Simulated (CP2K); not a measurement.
# TiCo (Pm-3m) in CP2K: further runs

Aim: see how the results for TiCo move with the level of theory and the settings. Levels: PBEsol, r2SCAN. Tasks: band structure.

All numbers are computed with CP2K 2026.2; they aren't measurements. Logs are shortened: lines on timing, memory, paths and dates and some standing lists are left out, and cuts for length are marked.

## Step 1: Starting point

The structure is cubic, space group Pm-3m (No. 221). The conventional cell has a = 2.986 Å, b = 2.986 Å, c = 2.986 Å, α = 90.00°, β = 90.00°, γ = 90.00°. Around Co (site symmetry m-3m) lie 8 Ti at 2.59 Å. Ti (site symmetry m-3m) is surrounded by 8 Co at 2.59 Å.

The cell comes from a database or a generator and needn't be the stable form of this composition.

## Step 2: Band structure, PBEsol, collinear spin, ferromagnetic start

File tico_bands.inp:

```
&GLOBAL
  PROJECT tico_bands
  RUN_TYPE ENERGY_FORCE
  PRINT_LEVEL LOW
&END GLOBAL
&FORCE_EVAL
  METHOD QS
  STRESS_TENSOR ANALYTICAL
  &DFT
    BASIS_SET_FILE_NAME BASIS_MOLOPT_UZH
    BASIS_SET_FILE_NAME BASIS_MOLOPT_UCL
    POTENTIAL_FILE_NAME POTENTIAL_UZH
    UKS T
    MULTIPLICITY 4
    &MGRID
      CUTOFF 850
      REL_CUTOFF 60
      NGRIDS 4
    &END MGRID
    &QS
      METHOD GPW
      EPS_DEFAULT 1.0E-9
    &END QS
    &KPOINTS
      SCHEME MONKHORST-PACK 9 9 9
      GAMMA_CENTERED T
      SYMMETRY T
      SYMMETRY_BACKEND SPGLIB
    &END KPOINTS
    &SCF
      SCF_GUESS ATOMIC
      EPS_SCF 1.0E-6
      MAX_SCF 150
      ADDED_MOS 16 19
      CHOLESKY OFF
      EPS_EIGVAL 1.0E-7
      &DIAGONALIZATION ON
        ALGORITHM STANDARD
      &END DIAGONALIZATION
      &MIXING ON
        METHOD PULAY_MIXING
        ALPHA 0.4
        BETA 1.5
        NBUFFER 6
      &END MIXING
      &SMEAR ON
        METHOD FERMI_DIRAC
        ELECTRONIC_TEMPERATURE [K] 1160.452
      &END SMEAR
    &END SCF
    &XC
      &XC_FUNCTIONAL
        &PBE
          PARAMETRIZATION PBESOL
        &END PBE
      &END XC_FUNCTIONAL
    &END XC
    &PRINT
      &KPOINTS ON
      &END KPOINTS
      &MULLIKEN ON
      &END MULLIKEN
      &MO ON
        ENERGIES T
        OCCUPATION_NUMBERS T
        &EACH
          QS_SCF 0
        &END EACH
        ADD_LAST NUMERIC
      &END MO
      &BAND_STRUCTURE
        FILE_NAME bands.bs
        ADDED_MOS 2
        &KPOINT_SET
          UNITS B_VECTOR
          NPOINTS 8
          SPECIAL_POINT GAMMA 0.00000000 0.00000000 0.00000000
          SPECIAL_POINT X 0.00000000 0.50000000 0.00000000
          SPECIAL_POINT M 0.50000000 0.50000000 0.00000000
          SPECIAL_POINT GAMMA 0.00000000 0.00000000 0.00000000
          SPECIAL_POINT R 0.50000000 0.50000000 0.50000000
          SPECIAL_POINT X 0.00000000 0.50000000 0.00000000
        &END KPOINT_SET
        &KPOINT_SET
          UNITS B_VECTOR
          NPOINTS 8
          SPECIAL_POINT M 0.50000000 0.50000000 0.00000000
          SPECIAL_POINT R 0.50000000 0.50000000 0.50000000
        &END KPOINT_SET
      &END BAND_STRUCTURE
    &END PRINT
  &END DFT
  &SUBSYS
    &CELL
      A 2.9861109900 0.0000000000 0.0000000000
      B 0.0000000000 2.9861109900 0.0000000000
      C 0.0000000000 0.0000000000 2.9861109900
      PERIODIC XYZ
    &END CELL
    &COORD
      SCALED
      Co  0.5000000000 0.5000000000 0.5000000000
      Ti  0.0000000000 0.0000000000 0.0000000000
    &END COORD
    &KIND Co
      BASIS_SET TZVP-MOLOPT-PBE-GTH-q17
      POTENTIAL GTH-PBE-q17
      MAGNETIZATION 2.0
    &END KIND
    &KIND Ti
      BASIS_SET TZVP-MOLOPT-SR-GTH-q12
      POTENTIAL GTH-PBE-q12
      POTENTIAL_FILE_NAME GTH_POTENTIALS
      MAGNETIZATION 1.0
    &END KIND
    &PRINT
      &ATOMIC_COORDINATES ON
      &END ATOMIC_COORDINATES
      &CELL ON
      &END CELL
    &END PRINT
  &END SUBSYS
  &PRINT
    &FORCES ON
    &END FORCES
    &STRESS_TENSOR ON
    &END STRESS_TENSOR
  &END PRINT
&END FORCE_EVAL
```

Potentials or basis: POTENTIAL_UZH Co GTH-PBE-q17; GTH_POTENTIALS Ti GTH-PBE-q12; TZVP-MOLOPT-PBE-GTH, TZVP-MOLOPT-SR-GTH basis.

Launch:

```
$ OMP_NUM_THREADS=1 cp2k.psmp -i tico_bands.inp -o tico_bands.out
```

tico_bands.out:

```text

 CP2K| version string:                                       CP2K version 2026.2
 CP2K| Input file name                                            tico_bands.inp

 GLOBAL| Force Environment number                                              1
 GLOBAL| Basis set file name                                    BASIS_MOLOPT_UZH
 GLOBAL| Potential file name                                       POTENTIAL_UZH
 GLOBAL| MM Potential file name                                     MM_POTENTIAL
 GLOBAL| Coordinate file name                                      __STD_INPUT__
 GLOBAL| Method name                                                        CP2K
 GLOBAL| Project name                                                 tico_bands
 GLOBAL| Run type                                                   ENERGY_FORCE
 GLOBAL| FFT library                                                       FFTW3
[... 6 lines left out ...]
 GLOBAL| Total number of message passing processes                             1
 GLOBAL| Number of threads for this process                                    1
 GLOBAL| CPU model name                                 Intel(R) Xeon(R) 6975P-C

 CELL| Volume [angstrom^3]:                                            26.626730
 CELL| Vector a [angstrom]:       2.986     0.000     0.000   |a| =     2.986111
 CELL| Vector b [angstrom]:       0.000     2.986     0.000   |b| =     2.986111
 CELL| Vector c [angstrom]:       0.000     0.000     2.986   |c| =     2.986111
 CELL| Angle (b,c), alpha [degree]:                                    90.000000
 CELL| Angle (a,c), beta  [degree]:                                    90.000000
 CELL| Angle (a,b), gamma [degree]:                                    90.000000
 CELL| Numerically orthorhombic:                                             YES
 CELL| Periodicity                                                           XYZ

 CELL_REF| Volume [angstrom^3]:                                        26.626730
 CELL_REF| Vector a [angstrom     2.986     0.000     0.000   |a| =     2.986111
 CELL_REF| Vector b [angstrom     0.000     2.986     0.000   |b| =     2.986111
 CELL_REF| Vector c [angstrom     0.000     0.000     2.986   |c| =     2.986111
 CELL_REF| Angle (b,c), alpha [degree]:                                90.000000
 CELL_REF| Angle (a,c), beta  [degree]:                                90.000000
 CELL_REF| Angle (a,b), gamma [degree]:                                90.000000
 CELL_REF| Numerically orthorhombic:                                         YES
 CELL_REF| Periodicity                                                       XYZ

[... 8 lines left out ...]
 TOTAL NUMBERS AND MAXIMUM NUMBERS

  Total number of            - Atomic kinds:                                   2
                             - Atoms:                                          2
                             - Shell sets:                                     2
                             - Shells:                                        22
                             - Primitive Cartesian functions:                 12
                             - Cartesian basis functions:                     82
                             - Spherical basis functions:                     70

[... 175 lines left out ...]
  Total charge density g-space grids:           0.0000000119

  Overlap energy of the core charge distribution:               0.00000000000000
  Self energy of the core charge distribution:               -337.23329677050850
  Core Hamiltonian energy:                                     91.59855525207477
  Hartree energy:                                              64.34734580720956
  Exchange-correlation energy:                                -22.03099920971951
  Electronic entropic energy:                                  -0.00229996008109
  Fermi energy:                                                 0.47401729608296

  Total energy:                                              -203.32069487609016
  Total energy (extrapolated to T->0):                       -203.31954489604962

 MO| ALPHA EIGENVALUES AND OCCUPATION NUMBERS FOR K POINT 1
 MO|
 MO|  Index      Eigenvalue [a.u.]        Eigenvalue [eV]             Occupation
 MO|      1              -3.040696             -82.741548               1.000000
 MO|      2              -1.693057             -46.070432               1.000000
 MO|      3              -1.693053             -46.070302               1.000000
 MO|      4              -1.693053             -46.070302               1.000000
 MO|      5              -1.662347             -45.234771               1.000000
 MO|      6              -0.741417             -20.174976               1.000000
[... 518 lines left out ...]
 MO|     31               1.647049              44.818487               0.000000
 MO|     32               1.704905              46.392824               0.000000
 MO| Sum:                                                              14.033553
 MO| E(Fermi):            0.474017 a.u.         12.898667 eV

 [... the levels of further k-points ...]

  Integrated spin density:                                          0.8105394957
  Integrated absolute spin density:                                 1.1228233174

 !-----------------------------------------------------------------------------!
                     Mulliken Population Analysis

 #  Atom  Element  Kind  Atomic population (alpha,beta) Net charge  Spin moment
       1     Co       1         8.793674     7.804748     0.401578     0.988926
       2     Ti       2         6.111596     6.289982    -0.401578    -0.178387
 # Total charge and spin       14.905270    14.094730    -0.000000     0.810539

 !-----------------------------------------------------------------------------!

 KPOINTS| Band Structure Calculation
 KPOINTS| Number of k-point sets                                               2
 KPOINTS| Number of added MOs/bands                                            2
 KPOINTS| Number of k-points in set    1                                      41
 KPOINTS| In units of b-vector [2pi/Bohr]
 KPOINTS| Special point     1       GAMMA     0.000000     0.000000     0.000000
 KPOINTS| Special point     2           X     0.000000     0.500000     0.000000
 KPOINTS| Special point     3           M     0.500000     0.500000     0.000000
 KPOINTS| Special point     4       GAMMA     0.000000     0.000000     0.000000
 KPOINTS| Special point     5           R     0.500000     0.500000     0.500000
 KPOINTS| Special point     6           X     0.000000     0.500000     0.000000
 KPOINTS| Number of k-points in set    2                                       9
 KPOINTS| In units of b-vector [2pi/Bohr]
 KPOINTS| Special point     1           M     0.500000     0.500000     0.000000
 KPOINTS| Special point     2           R     0.500000     0.500000     0.500000

 ENERGY| Total FORCE_EVAL ( QS ) energy [hartree]           -203.320693094165449

 FORCES| Atomic forces [hartree/bohr]
 FORCES|   Atom     x               y               z               |f|
 FORCES|      1 -1.83362805E-07 -1.83357197E-07 -1.83353595E-07   3.17585140E-07
 FORCES|      2  4.00439461E-09  3.99852942E-09  3.99520912E-09   6.92712853E-09
 FORCES| Sum    -1.79358410E-07 -1.79358668E-07 -1.79358386E-07
 FORCES| Total atomic force                                       3.10658014E-07

 STRESS| Analytical stress tensor [bar]
 STRESS|                        x                   y                   z
 STRESS|      x       -6.66469727021E+04   9.32014183228E-02   9.31607706746E-02
 STRESS|      y        9.32014183228E-02  -6.66469727020E+04   9.31857958520E-02
 STRESS|      z        9.31607706746E-02   9.31857958520E-02  -6.66469727072E+04
 STRESS| 1/3 Trace                                            -6.66469727038E+04
 STRESS| Determinant                                          -2.96033787685E+14

 STRESS| Eigenvectors and eigenvalues of the analytical stress tensor [bar]
 STRESS|                        1                   2                   3
 STRESS| Eigenvalues  -6.66470659088E+04  -6.66470658641E+04  -6.66467863384E+04
 STRESS|      x           0.523413271374     -0.626664704650      0.577347291754
 STRESS|      y          -0.804387738156     -0.139895276263      0.577399063373
 STRESS|      z           0.281067454634      0.766629414793      0.577304448554
```

bands.bs:

```text
# Set 1: 6 special points, 41 k-points, 34 bands
#  Special point 1          0.00000000     0.00000000     0.00000000  GAMMA
#  Special point 2          0.00000000     0.50000000     0.00000000  X
#  Special point 3          0.50000000     0.50000000     0.00000000  M
#  Special point 4          0.00000000     0.00000000     0.00000000  GAMMA
#  Special point 5          0.50000000     0.50000000     0.50000000  R
#  Special point 6          0.00000000     0.50000000     0.00000000  X
#  Point 1      Spin 1:     0.00000000     0.00000000     0.00000000       0.02439024
#   Band    Energy [eV]     Occupation
       1   -82.74738372     1.00000000
       2   -46.05268086     1.00000000
       3   -46.05268084     1.00000000
       4   -46.05268084     1.00000000
       5   -45.31827609     1.00000000
       6   -19.94878571     1.00000000
[... 26 lines left out ...]
      33    43.87063311     0.00000000
      34    43.87063311     0.00000000
#  Point 1      Spin 2:     0.00000000     0.00000000     0.00000000       0.02439024
#   Band    Energy [eV]     Occupation
       1   -81.46581518     1.00000000
       2   -45.37500228     1.00000000
       3   -44.81507709     1.00000000
       4   -44.81507708     1.00000000
[... 1402 lines left out ...]
       3   -46.06289544     1.00000000
       4   -46.05076210     1.00000000
       5   -45.27554672     1.00000000
       6   -20.09475631     1.00000000
[... 26 lines left out ...]
      33    45.66400690     0.00000000
      34    47.85016772     0.00000000
#  Point 21     Spin
```

Run time: 6.3 min. Hardware: 1 thread of Intel Xeon 6975P-C (Granite Rapids), shared host; peak memory 0.56 GiB.

What came out:

```
Free energy      : -5532.6374 eV
Pressure         : -6.7 GPa
Net moment       : 0.81 μB per cell
Absolute moment  : 1.12 μB per cell
Site moments     : Co +0.99; Ti -0.18 μB
Mulliken charges : Co +0.40; Ti -0.40 e
```

Caveat: Mulliken charges move with the basis; the potentials were made for another functional, which shifts forces and pressure; the basis of atomic orbitals isn't converged, which shifts pressures, moduli and gaps.

## Step 3: Band structure, r2SCAN, collinear spin, ferromagnetic start

tico_bands.inp, as its differences from that of step 2:

```diff
@@ -15,3 +15,3 @@
     &MGRID
-      CUTOFF 850
+      CUTOFF 1250
       REL_CUTOFF 60
@@ -52,5 +52,6 @@
       &XC_FUNCTIONAL
-        &PBE
-          PARAMETRIZATION PBESOL
-        &END PBE
+        &MGGA_X_R2SCAN
+        &END MGGA_X_R2SCAN
+        &MGGA_C_R2SCAN
+        &END MGGA_C_R2SCAN
       &END XC_FUNCTIONAL
@@ -75,3 +76,3 @@
           UNITS B_VECTOR
-          NPOINTS 8
+          NPOINTS 10
           SPECIAL_POINT GAMMA 0.00000000 0.00000000 0.00000000
@@ -85,3 +86,3 @@
           UNITS B_VECTOR
-          NPOINTS 8
+          NPOINTS 10
           SPECIAL_POINT M 0.50000000 0.50000000 0.00000000
@@ -94,5 +95,4 @@
     &CELL
-      A 2.9861109900 0.0000000000 0.0000000000
-      B 0.0000000000 2.9861109900 0.0000000000
-      C 0.0000000000 0.0000000000 2.9861109900
+      ABC 2.9861109900 2.9861109900 2.9861109900
+      ALPHA_BETA_GAMMA 90.0000000000 90.0000000000 90.0000000000
       PERIODIC XYZ
@@ -105,4 +105,4 @@
     &KIND Co
-      BASIS_SET TZVP-MOLOPT-PBE-GTH-q17
-      POTENTIAL GTH-PBE-q17
+      BASIS_SET TZVP-MOLOPT-SCAN-GTH-q17
+      POTENTIAL GTH-SCAN-q17
       MAGNETIZATION 2.0
@@ -111,4 +111,3 @@
       BASIS_SET TZVP-MOLOPT-SR-GTH-q12
-      POTENTIAL GTH-PBE-q12
-      POTENTIAL_FILE_NAME GTH_POTENTIALS
+      POTENTIAL GTH-SCAN-q12
       MAGNETIZATION 1.0
@@ -120,2 +119,4 @@
       &END CELL
+      &SYMMETRY ON
+      &END SYMMETRY
     &END PRINT
```

Potentials or basis: POTENTIAL_UZH Co GTH-SCAN-q17, Ti GTH-SCAN-q12; TZVP-MOLOPT-SCAN-GTH, TZVP-MOLOPT-SR-GTH basis.

Launch:

```
$ OMP_NUM_THREADS=1 cp2k.psmp -i tico_bands.inp -o tico_bands.out
```

Run time: 12 min. Hardware: 1 thread of Intel Xeon 6975P-C (Granite Rapids), shared host; peak memory 0.66 GiB.

The run converged. Its results:

| Item | Value |
| --- | --- |
| Free energy | -5532.3852 eV |
| Net moment | 0.88 μB per cell |
| Absolute moment | 2.29 μB per cell |
| Site moments | Co +1.68; Ti -0.79 μB |
| Mulliken charges | Co +0.03; Ti -0.03 e |

Caveat: the gradient functional as typed is unsteady where the spins cancel, so forces, pressure and what rests on them aren't listed; Mulliken charges move with the basis; the basis of atomic orbitals isn't converged, which shifts pressures, moduli and gaps.
